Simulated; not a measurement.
# TaPdTe5 (Cmcm): from the first guess to the electronic structure

Task: find the zero-pressure cell of TaPdTe5 (Cmcm) and describe its electrons.

Computed with an electronic-structure code (DFT PBE, scalar-relativistic, plane waves, PAW, unless a step's input says otherwise).

The runs add the D3(BJ) dispersion term to the functional named.

**Measured values to compare with.**

All the values refer to bulk crystals grown from self-flux.

Single-crystal X-ray diffraction at 296 K gives a = 3.6934 ± 0.0004 Å along the chains, b = 13.2740 ± 0.0013 Å along the stacking direction and c = 15.6020 ± 0.0015 Å across the chains within the layer, with a cell volume of 764.91 ± 0.13 Å³ for four formula units [1]. A θ–2θ scan of a crystal lying on a holder, also at room temperature, gives a layer spacing of 6.628 Å [1], against 6.637 Å for half of the refined b. The difference of 0.009 Å exceeds the uncertainty of the refinement.

Four-probe transport shows metallic behaviour, with a resistivity along a of about 33 μΩ cm at room temperature and a residual resistivity ratio of 59 between there and 2 K [1]. No superconducting transition was seen down to 0.5 K [1].

Specific heat, fitted below 8 K with a linear and a cubic term, yields an electronic coefficient of 3.59 mJ mol⁻¹ K⁻² and a Debye temperature of 161 K [1]. The latter counts all seven atoms of the formula unit.

Shubnikov–de Haas oscillations in pulsed fields along b, with the current along c, show two major frequencies, 150 T and 870 T, though the data are not very smooth [1]. Thermal damping gives their cyclotron masses as 0.26 ± 0.01 and 0.41 ± 0.03 mₑ respectively [1].

De Haas–van Alphen oscillations with the field along a show a single frequency of 37 T, with a mass of 0.12 mₑ [1].

Electron–phonon coupling raises both the cyclotron masses and the electronic specific heat above their bare band values, while thermal expansion makes the measured cell slightly larger than a static one.

Sources

[1] "Topological Dirac states in a layered telluride TaPdTe$_5$ with quasi-one-dimensional PdTe$_2$ chains" (2020, arXiv:2006.09070)

Compared below:

“Topological Dirac states in a layered telluride TaPdTe5 with quasi-one-dimensional PdTe2 chains”, 2020, arxiv:2006.09070 reports, for a bulk crystal of TaPdTe5 at 296.02 K: lattice constant a 3.6934 ± 0.0004 Å; lattice constant c 15.602 ± 0.0015 Å.

The runs below are set against these values where they give the same quantity.

## (1) The system as given

Symmetry: Cmcm, No. 63, orthorhombic system. Conventional cell: a = 3.693 Å, b = 13.274 Å, c = 15.602 Å, α = 90.00°, β = 90.00°, γ = 90.00°. Ta (site symmetry m2m) is surrounded by 8 Te at 2.73 to 2.93 Å. Te (site symmetry m2m) has 2 Ta at 2.73 Å as nearest neighbours. Around Te (site symmetry m) lie 2 Pd at 2.62 Å and 1 Ta at 2.93 Å. Te (site symmetry m) is surrounded by 1 Pd at 2.65 Å and 2 Ta at 2.82 Å. Pd (site symmetry 2/m) has 6 Te at 2.62 to 2.65 Å as nearest neighbours.

Structure file:

```
CELL_PARAMETERS angstrom
1.84670 -6.63700 0.00000
1.84670 6.63700 0.00000
0.00000 0.00000 15.60200
ATOMIC_POSITIONS crystal
Ta 0.50758 0.49242 0.25000
Ta 0.49242 0.50758 0.75000
Te 0.15931 0.84069 0.25000
Te 0.84069 0.15931 0.75000
Te 0.39682 0.60318 0.58100
Te 0.60318 0.39682 0.41900
Te 0.90180 0.09820 0.35244
Te 0.09820 0.90180 0.64756
Te 0.09820 0.90180 0.85244
Te 0.90180 0.09820 0.14756
Te 0.39682 0.60318 0.91900
Te 0.60318 0.39682 0.08100
Pd 0.00000 0.00000 0.50000
Pd 0.00000 0.00000 0.00000
```

## (2) Full relaxation

Input file input.yaml:

```yaml
crystal:
  lattice:
    - [1.8467, -6.637, 0.0]
    - [1.8467, 6.637, 0.0]
    - [0.0, 0.0, 15.602]
  atoms:
    - { symbol: Ta, position: [0.50757721, 0.49242279, 0.25] }
    - { symbol: Ta, position: [0.49242279, 0.50757721, 0.75] }
    - { symbol: Te, position: [0.15931461, 0.8406854, 0.25] }
    - { symbol: Te, position: [0.8406854, 0.15931461, 0.75] }
    - { symbol: Te, position: [0.39681811, 0.60318189, 0.58100439] }
    - { symbol: Te, position: [0.60318189, 0.39681811, 0.41899561] }
    - { symbol: Te, position: [0.9018014, 0.0981986, 0.35244416] }
    - { symbol: Te, position: [0.0981986, 0.9018014, 0.64755584] }
    - { symbol: Te, position: [0.0981986, 0.9018014, 0.85244416] }
    - { symbol: Te, position: [0.9018014, 0.0981986, 0.14755584] }
    - { symbol: Te, position: [0.39681811, 0.60318189, 0.91899561] }
    - { symbol: Te, position: [0.60318189, 0.39681811, 0.08100439] }
    - { symbol: Pd, position: [0.0, 0.0, 0.5] }
    - { symbol: Pd, position: [0.0, 0.0, 0.0] }
basis:
  ecutwfc: 420
  ecutrho_ratio: 4
kpoints:
  mp_grid: { grid: [10, 10, 4] }
hamiltonian:
  xc: pbe
  dispersion: d3bj
scf:
  occupations: { method: gaussian, width: 0.05 }
output:
  forces: true
  stress: true
  eigenvalues: true
relax:
  f_tol: 0.01
  max_steps: 60
  cell: { stress_tol: 0.04 }
```

Launch:

```console
$ dft run input.yaml --threads 4 --pin off --max-ram 10240MiB --backend cpu --events-out ev --progress --plain --runs-dir out
```

Log:

```text
Warning: RAYON_NUM_THREADS=4 ignored (pool sized by the plan → 4); use --threads N
Engine: dft, x86_64-unknown-linux-gnu
Pseudopotentials: kind: paw
Pseudopotential: Ta, paw, valence charge 13, recommended cutoff 420 eV (normal), Ta.paw
Pseudopotential: Te, paw, valence charge 16, recommended cutoff 420 eV (normal), Te.paw
Pseudopotential: Pd, paw, valence charge 18, recommended cutoff 420 eV (normal), Pd.paw
Functional definition: PBE
  parameter kappa = 0.804
  parameter beta = 0.06672455060314922
  exchange = pbe_x(kappa = kappa, mu = beta*pi^2/3)
  correlation = pbe_c(beta = beta)
Crystal: 14 atoms, lattice volume = 382.453 Å³
Basis set: ecut = 420 eV, 7493 PW (Γ), exchange–correlation on 96×96×216 points (8 copies of the dense FFT grid, shifted against one another)
Bands: 134, of which v1, the nominal top of the filled ones, is band 111 counted from 1 (110 counted from 0)
Symmetry: 8 space group operations
Space group: Cmcm (ITA 63), of the structure as read, at distance tolerance 7.3e-5 Å
k-points: 93 of 400
Non-local potential: Ta, projectors of the file, l = 0: 3, l = 1: 2, l = 2: 2, l = 3: 1
Non-local potential: Te, projectors of the file, l = 0: 2, l = 1: 2, l = 2: 2, l = 3: 2
Non-local potential: Pd, projectors of the file, l = 0: 2, l = 1: 2, l = 2: 2, l = 3: 1
PAW form: soft (Blöchl's): semilocal exchange-correlation on the pseudo side does not see the compensation charge
PAW one-centre angular grid: Ta, 590 points (default); XC on 64 Gauss nodes
PAW one-centre angular grid: Te, 590 points (default); XC on 64 Gauss nodes
PAW one-centre angular grid: Pd, 590 points (default); XC on 64 Gauss nodes
Initial density: superposition of atomic densities (neutral atoms: chi_scale 0, normalization atom), corrected by the library's trained network
Initial wavefunctions: pseudopotential atomic-orbital guess
Functional: x = pbe(κ = 0.804, μ = 0.2195149727645171), c = pbe(β = 0.06672455060314922)
SCF iter   1: F=—  HF=-103620.575779 eV  |F-HF|=—  |Δ(HF+E_count)|=         —  Δρ=3.57e-3  dr2=1.02e-1  ethr=1.77e-3  ⟨swp⟩=6.0  Hψ=46445  notcnv=0  defer=451
preconditioner: auto → LDOS  [metal: Δε(μ)=0.011 eV  Ē_g=8.364 eV  σ=0.050 eV  W_gap=0.13  n_scr=108 (ndim 8)  ℏωp=18.0 eV  f_vac=0.082  D(μ)=4.02/eV (n_scr^D=16)  β→1.0]
SCF iter   2: F=—  HF=-103620.615833 eV  |F-HF|=—  |Δ(HF+E_count)|=   4.01e-2  Δρ=3.81e-3  dr2=2.61e-1  ethr=4.60e-5  ⟨swp⟩=3.0  Hψ=27869  notcnv=0  defer=1478
SCF iter   3: F=—  HF=-103620.581903 eV  |F-HF|=—  |Δ(HF+E_count)|=   3.39e-2  Δρ=9.87e-4  dr2=1.25e-2  ethr=4.60e-5  ⟨swp⟩=2.2  Hψ=16971  notcnv=0  defer=1478
SCF iter   4: F=—  HF=-103620.580344 eV  |F-HF|=—  |Δ(HF+E_count)|=   1.56e-3  Δρ=3.28e-4  dr2=4.93e-4  ethr=5.64e-6  ⟨swp⟩=2.0  Hψ=14209  notcnv=0  defer=1478
SCF iter   5: F=—  HF=-103620.580221 eV  |F-HF|=—  |Δ(HF+E_count)|=   1.23e-4  Δρ=4.48e-5  dr2=8.62e-6  ethr=2.22e-7  ⟨swp⟩=3.0  Hψ=21822  notcnv=0  defer=1478
SCF iter   6: F=—  HF=-103620.580314 eV  |F-HF|=—  |Δ(HF+E_count)|=   9.27e-5  Δρ=1.48e-5  dr2=1.34e-6  ethr=3.88e-9  ⟨swp⟩=2.0  Hψ=21841  notcnv=0  defer=1478
SCF iter   7: F=-103620.580314 eV  HF=-103620.580314 eV  |F-HF|=4.91e-8  |Δ(HF+E_count)|=   2.08e-7  Δρ=4.78e-6  dr2=6.98e-8  ethr=4.50e-11  ⟨swp⟩=10.6  Hψ=69526  notcnv=0
SCF 1 converged in 7 iterations: F = -103620.580314 eV  dr2 = 6.98e-8
relax step   1: F+E_penalty+E_count = -103620.58031430 eV  Δ(F+E_penalty+E_count) = +0.000e0 eV  max|allowed force component| = 1.561e0 eV/Å  Δτ_max = 0.0000 Å  P = +3.781 GPa  Ω = 382.453 Å³  (7 SCF iters, dr2 threshold 1.00e-7 eV, accepted)
[... from here on, the SCF cycles and remarks between the steps are left out ...]
relax step   2: F+E_penalty+E_count = -103620.80914076 eV  Δ(F+E_penalty+E_count) = -2.288e-1 eV  max|allowed force component| = 8.774e-1 eV/Å  Δτ_max = 0.1967 Å  P = -4.012 GPa  Ω = 392.498 Å³  energy of the carried Pulay correction = -2.160e-3 eV  (7 SCF iters, dr2 threshold 1.40e-6 eV, accepted)
relax step   3: F+E_penalty+E_count = -103621.16381409 eV  Δ(F+E_penalty+E_count) = -3.547e-1 eV  max|allowed force component| = 2.267e-1 eV/Å  Δτ_max = 0.0418 Å  P = +0.352 GPa  Ω = 368.144 Å³  energy of the carried Pulay correction = +3.177e-3 eV  (7 SCF iters, dr2 threshold 1.40e-6 eV, accepted)
relax step   4: F+E_penalty+E_count = -103621.17532881 eV  Δ(F+E_penalty+E_count) = -1.151e-2 eV  max|allowed force component| = 2.079e-1 eV/Å  Δτ_max = 0.0904 Å  P = +0.094 GPa  Ω = 380.730 Å³  energy of the carried Pulay correction = +3.763e-4 eV  (6 SCF iters, dr2 threshold 1.40e-6 eV, accepted)
relax step   5: F+E_penalty+E_count = -103621.20125195 eV  Δ(F+E_penalty+E_count) = -2.592e-2 eV  max|allowed force component| = 5.304e-2 eV/Å  Δτ_max = 0.0343 Å  P = -0.032 GPa  Ω = 375.896 Å³  energy of the carried Pulay correction = +1.441e-3 eV  (5 SCF iters, dr2 threshold 1.40e-6 eV, accepted)
relax step   6: F+E_penalty+E_count = -103621.20390156 eV  Δ(F+E_penalty+E_count) = -2.650e-3 eV  max|allowed force component| = 3.679e-2 eV/Å  Δτ_max = 0.0148 Å  P = +0.050 GPa  Ω = 374.332 Å³  energy of the carried Pulay correction = +1.788e-3 eV  (6 SCF iters, dr2 threshold 1.76e-7 eV, accepted)
relax step   7: F+E_penalty+E_count = -103621.20686316 eV  Δ(F+E_penalty+E_count) = -2.962e-3 eV  max|allowed force component| = 2.043e-2 eV/Å  Δτ_max = 0.0360 Å  P = -0.032 GPa  Ω = 374.034 Å³  energy of the carried Pulay correction = +1.854e-3 eV  (7 SCF iters, dr2 threshold 8.46e-8 eV, accepted)
relax step   8: F+E_penalty+E_count = -103621.20698271 eV  Δ(F+E_penalty+E_count) = -1.195e-4 eV  max|allowed force component| = 6.842e-3 eV/Å  Δτ_max = 0.0046 Å  P = +0.019 GPa  Ω = 373.672 Å³  energy of the carried Pulay correction = +1.935e-3 eV  (6 SCF iters, dr2 threshold 2.61e-8 eV, accepted)
relax step   9: F+E_penalty+E_count = -103621.20708972 eV  Δ(F+E_penalty+E_count) = -1.070e-4 eV  max|allowed force component| = 1.859e-3 eV/Å  Δτ_max = 0.0011 Å  P = -0.002 GPa  Ω = 373.823 Å³  energy of the carried Pulay correction = +1.902e-3 eV  (5 SCF iters, dr2 threshold 2.17e-8 eV, accepted)
relax step  10: F+E_penalty+E_count = -103621.20526735 eV  Δ(F+E_penalty+E_count) = +1.822e-3 eV  max|allowed force component| = 1.982e-3 eV/Å  Δτ_max = 0.0000 Å  P = -0.002 GPa  Ω = 373.823 Å³  stress off target by 7.71e-3 GPa  SCF on the basis re-selected at this cell (its energy is not comparable with the rows above)  (6 SCF iters)
basis re-selected at this cell: Δ(F+E_penalty+E_count) = +1.822e-3 eV, ΔP = -0.000 GPa vs the last step (what re-selecting the basis moved, of the pressure what is left beyond the Pulay correction that the steps carried, after the strain that the cell walked since its last selection, with what the two solves' SCF thresholds leave and, on support functions, any second-order correction that the steps lacked; it is no measure of the basis error at this ecutwfc). This SCF's stress stands 7.71e-3 GPa from its target on what of the cell is left free (relax.cell.stress_tol is 4.00e-2 GPa) and its largest allowed force component is 1.98e-3 eV/Å (relax.f_tol is 1.00e-2 eV/Å): within both
SCF converged after 6 iterations
Free energy (F): -103621.205267 eV
Harris-Foulkes:  -103621.205267 eV  (|F-HF|=0.00e0)
Internal energy: -103621.199074 eV  (E = F + TS)
E sigma→0 (E₀):  -103621.202170 eV
Entropy (-TS):   -0.006194 eV (-0.442 meV/atom)
Fermi energy:    11.643626 eV
--- Per-component energies (eV) ---
  E_band       = -3187.800290
  E_kinetic    = 3574.248931
  E_local      = -20388.368928  (includes V_loc(G=0)·N_el)
  E_nonlocal   = -2640.064167
  E_hartree    = 11416.774956
  E_xc         = -2022.398728
  E_vxc        = -1880.044122  (∫ρ·V_xc dr)
  E_paw        = -70918.734617  (= ΣΔE_a)
  E_vpaw       = -4687.120480  (= ΣTr[D̂ρ^β])
  E_aug_tail   = -0.001148  (compensation charges beyond the density's cutoff)
  E_ewald      = -22635.615404
  E_disp       = -7.039969  (pairwise vdW)
  E_smearing   = -0.006194  (= −TS)
  E_closure    = 0.000000  (closes the sum)
  Σ components = -103621.205267   (vs F -103621.205267, Δ=0.00e0)
--- Forces (eV/Å), atoms counted from 1 ---
  atom   1  Ta     0.00000000    -0.00017640     0.00000000
  atom   2  Ta    -0.00000000     0.00017640    -0.00000000
  atom   3  Te    -0.00000000    -0.00198178    -0.00000000
  atom   4  Te     0.00000000     0.00198178     0.00000000
  atom   5  Te    -0.00000000    -0.00103201     0.00108102
  atom   6  Te     0.00000000     0.00103201    -0.00108102
  atom   7  Te    -0.00000000    -0.00067160     0.00179417
  atom   8  Te     0.00000000     0.00067160    -0.00179417
  atom   9  Te     0.00000000     0.00067160     0.00179417
  atom  10  Te    -0.00000000    -0.00067160    -0.00179417
  atom  11  Te    -0.00000000    -0.00103201    -0.00108102
  atom  12  Te     0.00000000     0.00103201     0.00108102
  atom  13  Pd    -0.00000000    -0.00000000     0.00000000
  atom  14  Pd     0.00000000    -0.00000000     0.00000000
  max |Σ_I F_I| component: 3.47e-18 eV/Å
--- Stress (GPa, compression-positive) ---
        0.004705      -0.000000      -0.000000
       -0.000000      -0.003298      -0.000000
       -0.000000      -0.000000      -0.007708
  P = ⅓ Tr σ = -0.0021 GPa (-0.021 kbar)
--- Band table (eV; the first three rows and the last of 93) ---
  k-point 0: bands = ["-73.3310", "-73.3310", "-56.6057", "-56.6057", "-39.1380", "-39.1380", "-39.0378", "-39.0378", "-39.0373", "-39.0373", "-25.4571", "-25.4570", "-25.4562", "-25.4554", "-25.4552", "-25.4550", "-25.4541", "-25.4529", "-25.3883", "-25.3877", "-25.3866", "-25.3861", "-25.3752", "-25.3752", "-25.3750", "-25.3749", "-25.3612", "-25.3605", "-25.3603", "-25.3594", "-25.2834", "-25.2813", "-25.2673", "-25.2654", "-25.2654", "-25.2653", "-25.2527", "-25.2526", "-25.2512", "-25.2512", "-25.2471", "-25.2470", "-25.2375", "-25.2374", "-25.2252", "-25.2250", "-25.2123", "-25.2123", "-25.2015", "-25.2014", "-25.1885", "-25.1885", "-25.1798", "-25.1797", "-25.1792", "-25.1792", "-25.1773", "-25.1773", "-25.1738", "-25.1738", "-23.1419", "-23.1419", "-23.1080", "-23.1080", "-23.0475", "-23.0474", "-1.7670", "-1.5207", "-0.8110", "-0.1496", "0.1526", "0.1853", "0.6666", "0.9028", "0.9637", "1.1492", "5.6116", "5.9865", "6.0056", "6.2410", "6.7934", "6.8594", "7.0032", "7.2456", "7.4333", "7.4409", "7.7457", "7.9193", "8.0321", "8.1375", "8.4582", "8.4868", "8.6248", "9.3979", "9.4379", "9.4430", "9.5112", "9.5201", "9.7446", "10.0348", "10.1511", "10.3930", "10.4257", "10.5331", "10.6857", "11.3021", "11.3038", "11.4568", "12.0652", "12.0660", "12.0812", "12.6195", "12.8001", "12.8679", "13.0224", "13.0630", "13.3080", "13.6593", "13.7673", "13.8310", "14.3065", "14.3276", "14.6166", "14.7516", "14.7717", "14.9645", "16.1374", "16.2721", "16.3740", "16.6869", "16.8966", "17.6503", "17.6631", "17.9961"]
[... 3 lines left out ...]
--- Relaxed structure (9 steps of the walk, 9 accepted, 1 SCFs on fresh bases) ---
  F+E_penalty+E_count = -103621.20526735 eV   max|allowed force component| = 1.982e-3 eV/Å   (the final SCF, on the basis selected at the relaxed cell)
  cell:  # Å, volume = 373.8226 Å³
    - [1.8359924974067308, -6.5073510736556015, 1.933203730958836e-34]
    - [1.8359924974067308, 6.5073510736556015, -7.08256543681071e-35]
    - [5.1745345794952325e-34, -3.1047207476971394e-34, 15.644454632250874]
  atoms:
    - { symbol: Ta, position: [0.5151968609919354, 0.48480313900806454, 0.25] }
    - { symbol: Ta, position: [0.48480313900806454, 0.5151968609919354, 0.75] }
    - { symbol: Te, position: [0.1793942526169252, 0.8206057473830747, 0.25] }
    - { symbol: Te, position: [0.8206057473830747, 0.1793942526169252, 0.75] }
    - { symbol: Te, position: [0.38404373283701526, 0.6159562671629845, 0.5827212211086115] }
    - { symbol: Te, position: [0.6159562671629845, 0.38404373283701526, 0.4172787788913886] }
    - { symbol: Te, position: [0.8992633581822753, 0.10073664181772457, 0.35070886671030077] }
    - { symbol: Te, position: [0.10073664181772457, 0.8992633581822753, 0.6492911332896991] }
    - { symbol: Te, position: [0.10073664181772457, 0.8992633581822753, 0.8507088667103009] }
    - { symbol: Te, position: [0.8992633581822753, 0.10073664181772457, 0.14929113328969926] }
    - { symbol: Te, position: [0.38404373283701526, 0.6159562671629845, 0.9172787788913886] }
    - { symbol: Te, position: [0.6159562671629845, 0.38404373283701526, 0.08272122110861148] }
    - { symbol: Pd, position: [7.351076956734498e-20, -7.351076956734714e-20, 0.5] }
    - { symbol: Pd, position: [7.351076956734947e-20, -7.351076956734256e-20, 3.5241980994410424e-20] }
```

Wall time 17 min (4 threads of Intel Xeon at 2.70GHz, shared host); peak memory 3.6 GiB.

How the relaxation went:

| step | energy from step 1 (meV/atom) | largest force component (eV/Å) | pressure (GPa) | volume (Å³/atom) |
| --- | --- | --- | --- | --- |
| 1 | 0.0 | 1.561 | 3.78 | 27.318 |
| 2 | -16.3 | 0.877 | -4.01 | 28.036 |
| 3 | -41.7 | 0.227 | 0.35 | 26.296 |
| 4 | -42.5 | 0.208 | 0.09 | 27.195 |
| 5 | -44.4 | 0.053 | -0.03 | 26.850 |
| 6 | -44.5 | 0.037 | 0.05 | 26.738 |
| 7 | -44.8 | 0.020 | -0.03 | 26.717 |
| 8 | -44.8 | 0.007 | 0.02 | 26.691 |
| 9 | -44.8 | 0.002 | 0.00 | 26.702 |
| 10 | -44.6 | 0.002 | 0.00 | 26.702 |

Step 1 is the start. Step 10 repeats the geometry before it on a plane-wave basis chosen anew for the final cell, which shifts the energy by +0.1 meV/atom. The run keeps the 8 symmetry operations that it found, so it can't reach a distortion that breaks them.

In short: volume 26.702 Å³/atom, pressure 0.00 GPa, no gap.

## (3) The cell, before and after

How the cell compares, before and after:

| cell as typed | before | after | change |
| --- | --- | --- | --- |
| a (Å) | 6.889 | 6.761 | -1.9 % |
| b (Å) | 6.889 | 6.761 | -1.9 % |
| c (Å) | 15.602 | 15.644 | +0.3 % |
| γ (°) | 148.90 | 148.49 | -0.41° |
| volume (Å³/atom) | 27.318 | 26.702 | -2.3 % |
| shortest distance (Å) | 2.624 | 2.678 | +2.1 % |
| space group | Cmcm | Cmcm | same |

(Continued in part 2 of 2.)
